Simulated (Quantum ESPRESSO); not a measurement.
# ZrPbO3: relaxation of cell and atoms with PBEsol

ZrPbO3:

```xyz
5
Lattice="4.2089 0.0000 0.0000 0.0000 4.2089 0.0000 0.0000 0.0000 4.2089" Properties=species:S:1:pos:R:3 pbc="T T T"
Pb    2.1045    2.1045    2.1045
Zr    0.0000    0.0000    0.0000
O     0.0000    2.1045    0.0000
O     0.0000    0.0000    2.1045
O     2.1045    0.0000    0.0000
```

The cell is a database's computed one.

```json
{"Program": "Quantum ESPRESSO 7.5", "Task": "relaxation of cell and atoms", "Functional": "PBEsol", "Potentials or basis": "GBRV 1.5 PBEsol", "Cutoff": "707 eV", "Density cutoff": "5633 eV", "k mesh": "6 × 6 × 6", "Occupations": "fermi-dirac, width 0.05 eV", "Spin": "no spin polarisation", "Target pressure": "10 GPa", "Mixing beta": "0.5", "Most SCF iterations": "120", "SCF threshold": "1e-09 Ry", "Most ionic steps": "40", "Forc conv thr": "0.0004 Ry/bohr", "Etot conv thr": "1e-05 Ry", "Ion dynamics": "bfgs", "Cell dynamics": "bfgs", "Press conv thr": "0.3 kbar"}
```

```json
{
 "Relaxed volume": "13.47 Å³/atom",
 "Relaxed cell": "a = 4.068 Å, b = 4.068 Å, c = 4.068 Å, α = 90.00°, β = 90.00°, γ = 90.00°",
 "Space group after relaxing (to 0.05 Å)": "Pm-3m (No. 221)",
 "Energy change on relaxing (the enthalpy is what falls)": "+3.7 meV/atom",
 "Ionic steps": "5",
 "Pressure after relaxing": "9.9 GPa",
 "Band gap on the k mesh": "2.38 eV, direct"
}
```

The path:
```csv
step,energy change (eV),largest force (eV/Å),pressure (GPa),volume (Å³)
1,0.0000,0.0000,-7.59,74.56
2,-0.0224,0.0000,7.73,68.07
3,0.0265,0.0000,10.41,67.21
4,0.0182,0.0000,9.99,67.34
5,0.0183,0.0000,10.00,67.34
```

Final structure:
```
Pb Zr O
1.0
     4.06834    0.00000    0.00000
     0.00000    4.06834    0.00000
     0.00000    0.00000    4.06834
Pb Zr O
1 1 3
Direct
  0.50000 0.50000 0.50000
  0.00000 0.00000 0.00000
  0.00000 0.50000 0.00000
  0.00000 0.00000 0.50000
  0.50000 0.00000 0.00000
```

Levels at points of the mesh, in eV from the valence-band top:
| k point | band 18 | band 19 | band 20 | band 21 | band 22 | band 23 | band 24 | band 25 | band 26 | band 27 |
| --- | --- | --- | --- | --- | --- | --- | --- | --- | --- | --- |
| (0.00, 0.00, 0.00) | -1.25 | -1.25 | -0.41 | -0.41 | -0.41 | 3.73 | 3.73 | 3.73 | 6.77 | 6.77 |
| (0.00, 0.00, -0.50) | -1.69 | -1.51 | -0.46 | -0.46 | 0.00 | 2.38 | 3.77 | 5.27 | 5.27 | 6.97 |
| (0.00, -0.50, -0.50) | -2.37 | -2.37 | -1.61 | -0.73 | -0.12 | 4.39 | 4.60 | 4.60 | 6.18 | 6.18 |
| (-0.50, -0.50, -0.50) | -4.22 | -3.68 | -0.16 | -0.16 | -0.16 | 5.90 | 5.90 | 5.90 | 7.65 | 7.65 |

Run time: 4.7 min on 2 MPI ranks on Intel(R) Xeon(R) Processor @ 2.50GHz (Skylake/Cascade Lake), with other jobs on the host, peak memory 0.42 GiB a rank.

Caveat: spin-orbit coupling is left out, which as a rule narrows the gap of such compounds by several tenths of an eV. A k mesh can miss the band edges.
